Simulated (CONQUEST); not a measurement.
The system is GaP.

```
Ga P
1.0
     3.85409    0.00000    0.00000
     0.00000    3.85409    0.00000
     0.00000    0.00000    5.45050
Ga P
2 2
Direct
  0.00000 0.00000 0.00000
  0.50000 0.50000 0.50000
  0.00000 0.50000 0.25000
  0.50000 0.00000 0.75000
```

Base run:

```yaml
Program: CONQUEST 1.3
Functional: PBE
Potentials_or_basis: PseudoDojo NC PBE, DZ, grid cutoff 120 Ha
k_mesh: 7 × 7 × 5
Occupations: fermi-dirac, width 0.05 eV
Spin: no spin polarisation
```

Its results: band gap on the k mesh 1.81 eV; pressure 5.0 GPa.

Task: The run is repeated on the same cell with these changes: potentials or basis from PseudoDojo NC PBE, DZ, grid cutoff 120 Ha to PseudoDojo NC PBE, DZP, grid cutoff 120 Ha. What comes out?

Result: Band gap on the k mesh 1.54 eV; pressure 3.4 GPa.

Caveats: an odd mesh through Γ misses points on the zone boundary, where band edges often lie; the basis of atomic orbitals isn't converged, which shifts pressures, moduli and gaps; the atomic basis is small (some runs); the box holds several primitive cells, so bands are folded and the points are those of the box's own zone (some runs); the run breaks the cell's symmetry a little (some runs).

Run times: of two timed runs behind this (PBE single point), the shorter took 48 s of wall time and the longer 97 s, on one thread of Intel Xeon Platinum 8259CL (Skylake/Cascade Lake). Launch command: `Conquest`. The hosts were shared with other jobs.
